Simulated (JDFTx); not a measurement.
# Cu (Fm-3m) in JDFTx: notebook

Runs on Cu. Level: PBE. Tasks: relaxation of cell and atoms.

Everything below comes from runs of JDFTx 1.7.0 (patched build). Logs are shortened: lines on timing, memory, paths and dates and some standing lists are left out, and cuts for length are marked. The log counts tension as positive stress, the text compression.

## (1) Starting point

Symmetry: Fm-3m, No. 225, cubic system. Conventional cell: a = 3.615 Å, b = 3.615 Å, c = 3.615 Å, α = 90.00°, β = 90.00°, γ = 90.00°. Cu (site symmetry m-3m) has 12 Cu at 2.56 Å as nearest neighbours.

## (2) Relaxation of cell and atoms, PBE

The input, Cu.in:

```
include Cu.lattice
coords-type Lattice
include Cu.ionpos

ion-species pseudo/Cu.upf
elec-cutoff 46
elec-ex-corr gga-PBE
kpoint-folding 10 10 10
elec-smearing Fermi 0.0018374661
elec-n-bands 15
electronic-SCF nIterations 100 energyDiffThreshold 1e-09
electronic-minimize nIterations 30 energyDiffThreshold 1e-7
forces-output-coords Cartesian
lattice-minimize nIterations 40 energyDiffThreshold 1e-6

dump-name run.$VAR
dump End Ecomponents EigStats BandEigs Kpoints Forces Stress
```

The input, Cu.lattice:

```
lattice \
    0.0000000000     3.4156799703     3.4156799703 \
    3.4156799703     0.0000000000     3.4156799703 \
    3.4156799703     3.4156799703     0.0000000000
```

The input, Cu.ionpos:

```
ion Cu     0.0000000000     0.0000000000     0.0000000000 1
```

Potentials or basis: PseudoDojo-SR-PBE-0.5-standard with smoothed tails.

Command:

```bash
$ jdftx -c 1 -i Cu.in -o Cu.out
```

Log:

```text
*************** JDFTx 1.7.0 (patched build) ***************

Input parsed successfully to the following command list (including defaults):
[... the input with its defaults ...]

---------- Setting up symmetries ----------

Found 48 point-group symmetries of the bravais lattice
Found 48 space-group symmetries with basis
Applied RMS atom displacement 0 bohrs to make symmetries exact.

---------- Initializing the Grid ----------
R =
[            0      3.41568      3.41568  ]
[      3.41568            0      3.41568  ]
[      3.41568      3.41568            0  ]
unit cell volume = 79.7006
G =
[  -0.919756   0.919756   0.919756  ]
[   0.919756  -0.919756   0.919756  ]
[   0.919756   0.919756  -0.919756  ]
Minimum fftbox size, Smin = [  32  32  32  ]
Chosen fftbox size, S = [  32  32  32  ]

---------- Exchange Correlation functional ----------
Initalized PBE GGA exchange.
Initalized PBE GGA correlation.

---------- Setting up pseudopotentials ----------
Width of ionic core gaussian charges (only for fluid interactions / plotting) set to 0

Reading pseudopotential file 'pseudo/Cu.upf':
  'Cu' pseudopotential, 'PBE' functional
  Generated using ONCVPSP code by D. R. Hamann
  19 valence electrons, 4 orbitals, 6 projectors, 1001 radial grid points, with lMax = 2
    3S    l: 0   occupation:  2.0   eigenvalue: -4.215294
    3P    l: 1   occupation:  6.0   eigenvalue: -2.651240
    3D    l: 2   occupation: 10.0   eigenvalue: -0.185165
    4S    l: 0   occupation:  1.0   eigenvalue: -0.169411
  Core radius for overlap checks: 1.70 bohrs.

Initialized 1 species with 1 total atoms.

Folded 1 k-points by 10x10x10 to 1000 k-points.

---------- Setting up k-points, bands, fillings ----------
Reduced to 47 k-points under symmetry.
Computing the number of bands and number of electrons
Calculating initial fillings.
nElectrons:  19.000000   nBands: 15   nStates: 47

----- Setting up reduced wavefunction bases (one per k-point) -----
average nbasis = 1188.049 , ideal nbasis = 1187.660

---------- Setting up ewald sum ----------
Optimum gaussian width for ewald sums = 1.741323 bohr.
Real space sum over 2197 unit cells with max indices [  6  6  6  ]
Reciprocal space sum over 2197 terms with max indices [  6  6  6  ]

---------- Allocating electronic variables ----------
Initializing wave functions:  linear combination of atomic orbitals
Note: number of bands (15) exceeds available atomic orbitals (10)
Cu pseudo-atom occupations:   s ( 2 1 )  p ( 6 )  d ( 10 )
	FillingsUpdate:  mu: +0.581352125  nElectrons: 19.000000
LCAOMinimize: Iter:   0  F: -185.4418253702260131  |grad|_K:  6.011e-03  alpha:  1.000e+00
	FillingsUpdate:  mu: +0.658809442  nElectrons: 19.000000
LCAOMinimize: Iter:   1  F: -185.5004386527587030  |grad|_K:  1.413e-03  alpha:  4.482e-01  linmin:  3.059e-01  cgtest: -1.133e+00
LCAOMinimize: 	Bad step direction: g.d > 0.
[... 11 lines of inner loops ...]
LCAOMinimize: Iter:   6  F: -185.5046699103456547  |grad|_K:  1.731e-07  alpha:  9.652e-01  linmin:  1.199e-04  cgtest: -5.436e-02
	FillingsUpdate:  mu: +0.634335913  nElectrons: 19.000000
LCAOMinimize: Iter:   7  F: -185.5046699104177605  |grad|_K:  5.881e-08  alpha:  4.488e-01  linmin:  1.931e-03  cgtest: -9.903e-03
LCAOMinimize: Converged (|Delta F|<1.000000e-06 for 2 iters).

--------- Lattice Minimization ---------

-------- Electronic minimization -----------
Will mix electronic density at each iteration.
	FillingsUpdate:  mu: +0.634335913  nElectrons: 19.000000
	FillingsUpdate:  mu: +0.629665404  nElectrons: 19.000000
SCF: Cycle:  0   F: -185.514070521282150   dF: -9.401e-03   |Residual|: 6.126e-02   |deigs|: 3.078e-01
	FillingsUpdate:  mu: +0.639310386  nElectrons: 19.000000
SCF: Cycle:  1   F: -185.515865325299387   dF: -1.795e-03   |Residual|: 1.999e-02   |deigs|: 1.757e-02
	FillingsUpdate:  mu: +0.635596548  nElectrons: 19.000000
SCF: Cycle:  2   F: -185.516189203608775   dF: -3.239e-04   |Residual|: 8.212e-03   |deigs|: 5.350e-03
	FillingsUpdate:  mu: +0.635672213  nElectrons: 19.000000
SCF: Cycle:  3   F: -185.516196571589632   dF: -7.368e-06   |Residual|: 8.865e-04   |deigs|: 6.542e-04
	FillingsUpdate:  mu: +0.635538589  nElectrons: 19.000000
SCF: Cycle:  4   F: -185.516196749129335   dF: -1.775e-07   |Residual|: 4.533e-04   |deigs|: 2.154e-04
	FillingsUpdate:  mu: +0.635589467  nElectrons: 19.000000
SCF: Cycle:  5   F: -185.516196887601268   dF: -1.385e-07   |Residual|: 5.864e-05   |deigs|: 9.626e-05
	FillingsUpdate:  mu: +0.635582612  nElectrons: 19.000000
[... 31 lines left out ...]
# Energy components:
   Eewald =     -121.1424389248120406
       EH =       56.4810117670097753
     Eloc =     -155.2591071396200846
      Enl =      -33.4221464295279844
      Exc =      -23.3256369883973349
 Exc_core =        4.0945640344750585
       KE =       87.0577390892975131
-------------------------------------
     Etot =     -185.5160145915750718
       TS =        0.0001823037328588
-------------------------------------
        F =     -185.5161968953079281

LatticeMinimize: Iter:   0  F: -185.516196895307928  |grad|_K:  1.701e-03

#--- Lowdin population analysis ---
# oxidation-state Cu +0.173

-------- Electronic minimization -----------
Will mix electronic density at each iteration.
	FillingsUpdate:  mu: +0.635583186  nElectrons: 19.000000
	FillingsUpdate:  mu: +0.634989252  nElectrons: 19.000000
SCF: Cycle:  0   F: -185.516199623667632   dF: -1.305e-07   |Residual|: 2.230e-04   |deigs|: 2.694e-05
	FillingsUpdate:  mu: +0.635038896  nElectrons: 19.000000
SCF: Cycle:  1   F: -185.516199668839846   dF: -4.517e-08   |Residual|: 6.840e-05   |deigs|: 7.547e-05
	FillingsUpdate:  mu: +0.635027469  nElectrons: 19.000000
SCF: Cycle:  2   F: -185.516199673116603   dF: -4.277e-09   |Residual|: 6.295e-06   |deigs|: 2.432e-05
	FillingsUpdate:  mu: +0.635028067  nElectrons: 19.000000
SCF: Cycle:  3   F: -185.516199673187003   dF: -7.040e-11   |Residual|: 1.698e-06   |deigs|: 1.138e-05
	FillingsUpdate:  mu: +0.635027692  nElectrons: 19.000000
SCF: Cycle:  4   F: -185.516199673201811   dF: -1.481e-11   |Residual|: 1.728e-06   |deigs|: 1.853e-05
SCF: Converged (|Delta E|<1.000000e-09 for 2 iters).

Setting wave functions to eigenvectors of Hamiltonian
LatticeMinimize: 	Wolfe criterion not satisfied: alpha: 1  (E-E0)/|gdotd0|: -0.960306  gdotd/gdotd0: 0.924182 (taking cubic step)

-------- Electronic minimization -----------
Will mix electronic density at each iteration.
	FillingsUpdate:  mu: +0.635027692  nElectrons: 19.000000
	FillingsUpdate:  mu: +0.633844214  nElectrons: 19.000000
SCF: Cycle:  0   F: -185.516204460811906   dF: -5.178e-07   |Residual|: 4.531e-04   |deigs|: 8.397e-06
	FillingsUpdate:  mu: +0.633944232  nElectrons: 19.000000
SCF: Cycle:  1   F: -185.516204637662923   dF: -1.769e-07   |Residual|: 1.513e-04   |deigs|: 1.480e-04
	FillingsUpdate:  mu: +0.633919321  nElectrons: 19.000000
SCF: Cycle:  2   F: -185.516204658487567   dF: -2.082e-08   |Residual|: 5.340e-06   |deigs|: 3.776e-05
	FillingsUpdate:  mu: +0.633918992  nElectrons: 19.000000
SCF: Cycle:  3   F: -185.516204658691407   dF: -2.038e-10   |Residual|: 2.633e-06   |deigs|: 7.793e-06
	FillingsUpdate:  mu: +0.633919431  nElectrons: 19.000000
SCF: Cycle:  4   F: -185.516204658748080   dF: -5.667e-11   |Residual|: 5.776e-07   |deigs|: 1.069e-05
SCF: Converged (|Delta E|<1.000000e-09 for 2 iters).
[... 209 lines left out ...]
# Energy components:
   Eewald =     -120.7215025488018085
       EH =       56.7604049293078603
     Eloc =     -155.9578322205380516
      Enl =      -33.4256519435311645
      Exc =      -23.3232433829754839
 Exc_core =        4.0945644398447287
       KE =       87.0572226184081615
-------------------------------------
     Etot =     -185.5160381082857839
       TS =        0.0001806933273361
-------------------------------------
        F =     -185.5162188016131211

LatticeMinimize: Iter:   4  F: -185.516218801613121  |grad|_K:  7.591e-06  alpha:  1.000e+00  linmin: -1.000e+00
LatticeMinimize: Converged (|Delta F|<1.000000e-06 for 2 iters).

#--- Lowdin population analysis ---
# oxidation-state Cu +0.172

Dumping 'run.eigStats' ...
	eMin: -3.506481 at state 0 ( [ +0.000000 +0.000000 +0.000000 ] spin 0 )
	HOMO: +0.625967 at state 10 ( [ +0.000000 +0.100000 +0.500000 ] spin 0 )
	mu  : +0.627165
	LUMO: +0.634572 at state 36 ( [ +0.100000 +0.300000 +0.500000 ] spin 0 )
	eMax: +1.829292 at state 26 ( [ +0.000000 +0.300000 -0.300000 ] spin 0 )
	HOMO-LUMO gap: +0.008605
	Optical gap  : +0.065199 at state 36 ( [ +0.100000 +0.300000 +0.500000 ] spin 0 )
Done!
[note: the HOMO, LUMO and gaps printed at the end count levels as full or empty at half filling, so they show a gap where a level is partly filled]
```

It took 81 s on 1 thread of AMD EPYC 7R43 (Zen 3), shared host; peak memory 0.06 GiB.

Results:

```
Free energy                            : -5048.1535 eV
Relaxed volume                         : 11.93 Å³/atom
Relaxed cell                           : a = 2.565 Å, b = 2.565 Å, c = 2.565 Å, α = 60.00°, β = 60.00°, γ = 60.00°
Space group after relaxing (to 0.05 Å) : Fm-3m (No. 225)
Energy gained by relaxing              : 0.6 meV/atom
Ionic steps                            : 5
Pressure after relaxing                : 0.0 GPa
Band gap on the k mesh                 : none (metal or under the smearing width)
```

The path:
| step | energy change (eV) | largest force (eV/Å) | pressure (GPa) | volume (Å³) |
| --- | --- | --- | --- | --- |
| 1 | 0.0000 | 0.0000 | 1.56 | 11.81 |
| 2 | -0.0002 | 0.0000 | 1.24 | 11.83 |
| 3 | -0.0006 | 0.0000 | 0.11 | 11.93 |
| 4 | -0.0006 | 0.0000 | 0.01 | 11.93 |
| 5 | -0.0006 | 0.0000 | 0.01 | 11.93 |

Final structure:
```
CELL_PARAMETERS angstrom
0.00000 1.81380 1.81380
1.81380 0.00000 1.81380
1.81380 1.81380 0.00000
ATOMIC_POSITIONS crystal
Cu 0.00000 0.00000 0.00000
```

Levels at points of the mesh, in eV from the Fermi level:
```csv
k point,band 7,band 8,band 9,band 10,band 11,band 12,band 13,band 14
"(0.00, 0.00, 0.00)",-2.86,-2.86,-2.02,-2.02,22.62,25.12,25.12,25.12
"(0.00, 0.00, 0.50)",-2.88,-1.46,-1.46,-0.97,3.78,21.10,21.92,21.92
"(0.00, 0.50, 0.50)",-1.47,-1.32,-1.32,1.51,7.11,13.01,13.01,17.55
```

PBE usually gives volumes a little too large and moduli too small. Zero-point motion and thermal expansion aren't in these numbers.

(Part 1 of 3 ends here.)
